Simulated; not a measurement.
## Sn7Ir3: XPS core lines

Cell: a COD entry, ions relaxed with PBE at fixed cell; a hole's nearest image is 8.1 Å away.

```cif
data_Sn7Ir3
_symmetry_space_group_name_H-M 'Im-3m'
_symmetry_Int_Tables_number 229
_cell_length_a 9.3529
_cell_length_b 9.3529
_cell_length_c 9.3529
_cell_angle_alpha 90.000
_cell_angle_beta 90.000
_cell_angle_gamma 90.000
loop_
_atom_site_label
_atom_site_type_symbol
_atom_site_symmetry_multiplicity
_atom_site_Wyckoff_symbol
_atom_site_fract_x
_atom_site_fract_y
_atom_site_fract_z
Sn1 Sn 12 d 0.2500 0.0000 0.5000
Sn7 Sn 16 f 0.1651 0.1651 0.1651
Ir15 Ir 12 e 0.3426 0.0000 0.0000
```

One atom of each set is listed; the run and its k-mesh use a cell of 20 atoms with edges of 8.10, 8.10, 8.10 Å.

Computed with an electronic-structure code: DFT, PBE, plane waves and PAW, scalar-relativistic, 420 eV cutoff, Γ-centred 4×4×4 k-points, Fermi–Dirac smearing 0.05 eV.

Each value is a total-energy difference between the cell with one core hole and the ground state (ΔSCF), counted from the Fermi energy. The valence electrons get no spin in the cell with the hole, so they can't polarise against the unpaired core electron; that puts absolute values high, by some tenths of an eV and in some cases by about 1 eV.

**Question.** What binding energies does the calculation give for Sn 3d, Ir 4f?

**Answer.** 

| line | atom | first shell | E_B (eV) | shift from the lowest of its kind (eV) | j = l + ½ / j = l − ½ (eV) |
| --- | --- | --- | --- | --- | --- |
| Sn 3d | 1 | 4 Ir at 2.76 Å; also 4 Sn at 3.31 Å | 484.8 | 0.00 | 481.5 / 489.9 |
| Sn 3d | 7 | 3 Ir at 2.74 Å, 4 Sn at 2.75–3.09 Å | 484.9 | 0.10 | 481.6 / 490.0 |
| Ir 4f | 15 | 8 Sn at 2.74–2.76 Å, 1 Ir at 2.94 Å | 61.7 | – | 60.5 / 63.4 |

For p, d and f shells E_B is the weighted mean of the two lines, whose splitting comes from the free atom's Dirac orbitals.

Shifts between sites are good to a few tenths of an eV; absolute PBE values can be off by an eV or more, and the 3d and 4f lines of heavy atoms by several eV. Multiplets, satellites and widths aren't calculated.

The cell isn't at the calculated equilibrium (pressure 7 GPa in the ground-state run).

Run times: of two timed runs behind this (inputs of 20 atoms), the shorter needed 2.4 min of wall time and the longer 8.6 min, on one thread of Arm Neoverse V1. Launch command: `dft run input.yaml --threads 1 --pin off --max-ram 3072MiB --backend cpu --events-out ev --progress --plain --runs-dir out`. The hosts were shared with other jobs. The program was a development build.
